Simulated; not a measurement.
Crystal: YbSe.

```
Yb Se
1.0
     0.00000    2.93350    2.93350
     2.93350    0.00000    2.93350
     2.93350    2.93350    0.00000
Yb Se
1 1
Direct
  0.00000 0.00000 0.00000
  0.50000 0.50000 0.50000
```

Base run:

- Program: an electronic-structure code
- Functional: PBE
- Potentials or basis: built-in PAW
- Cutoff: 420 eV (not typed: the program's choice for these potentials)
- k mesh: 7 × 7 × 7
- Occupations: fermi-dirac, width 0.05 eV
- Spin: collinear spin, ferromagnetic start
- Starting moments: [2.0, 0.0] μB
- Fixed moment: 2 μB

Its results: pressure -2.5 GPa; site moments Yb +1.05; Se +0.26 μB.

Task: The run is repeated on the same cell with these changes: fixed moment from 2 μB to 1.2 μB; moments at the start from [2.0, 0.0] to [1.2, 0.0]. What comes out?

Result: Pressure -2.0 GPa; site moments Yb +0.72; Se +0.08 μB.

Caveats: the total moment is fixed, so each spin has its own Fermi level; the thresholds are loose for stress.

Run times: of two timed runs behind this (PBE single point; inputs of 2 atoms), the shorter took 2.8 s of wall time and the longer 4.3 s, on 2 threads of Arm Neoverse V2. The hosts were shared, so the times are rough. The program was a development build.
